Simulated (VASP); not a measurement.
The system is TiAl2.

```xyz
6
Lattice="1.9795 -6.0472 0.0000 1.9795 6.0472 0.0000 0.0000 0.0000 4.0315" Properties=species:S:1:pos:R:3 pbc="T T T"
Ti    1.9795   -1.8021    0.0000
Ti    1.9795    1.8021    0.0000
Al    0.0000    0.0000    0.0000
Al    1.9795   -3.9186    2.0158
Al    1.9795    3.9186    2.0158
Al    1.9795    0.0000    2.0158
```

```yaml
Program: VASP 6.6.1
Task: relaxation of cell and atoms
Functional: PBE
Potentials_or_basis: VASP PAW PBE potentials, release 64 (Ti_sv, Al)
Cutoff: 600 eV
k_mesh: 6 × 6 × 6
Occupations: gaussian, width 0.1 eV
Spin: no spin polarisation
```

At the start: pressure -0.0 GPa; volume 16.09 Å³/atom.

Task: How do energy, volume and symmetry change on relaxing?

Result: Over 6 steps the energy falls by 14.9 meV/atom and the volume is 15.96 Å³/atom (-0.8 %); space group Cmmm (No. 65, to 0.05 Å).

Step by step:
| step | energy change (eV) | largest force (eV/Å) | pressure (GPa) | volume (Å³) |
| --- | --- | --- | --- | --- |
| 1 | 0.0000 | 0.8728 | -0.04 | 96.52 |
| 2 | -0.0648 | 0.4063 | -0.45 | 96.45 |
| 3 | -0.0798 | 0.1377 | -0.61 | 96.40 |
| 4 | -0.0866 | 0.1013 | 0.45 | 95.41 |
| 5 | -0.0867 | 0.0947 | 0.65 | 95.24 |
| 6 | -0.0895 | 0.0146 | 0.01 | 95.77 |

Final structure:
```xyz
6
Lattice="1.9644 -6.0682 0.0000 1.9644 6.0682 0.0000 0.0000 0.0000 4.0169" Properties=species:S:1:pos:R:3 pbc="T T T"
Ti    1.9644   -1.8974    0.0000
Ti    1.9644    1.8974    4.0169
Al    1.9644   -6.0682    4.0169
Al    1.9644   -3.9698    2.0085
Al    1.9644    3.9698    2.0085
Al    1.9644    0.0000    2.0085
```

Caveat: the relaxation stopped at a loose force limit of 0.05 eV/Å, so its end isn't a converged minimum.

Run time: the PBE cell relaxation behind this (6 atoms in its input) needed 29 min on one MPI rank of Intel Xeon 6975P-C (Granite Rapids). Command: `mpirun -np 1 vasp_std > vasp.out`. The host was shared with other jobs, which can slow a run.
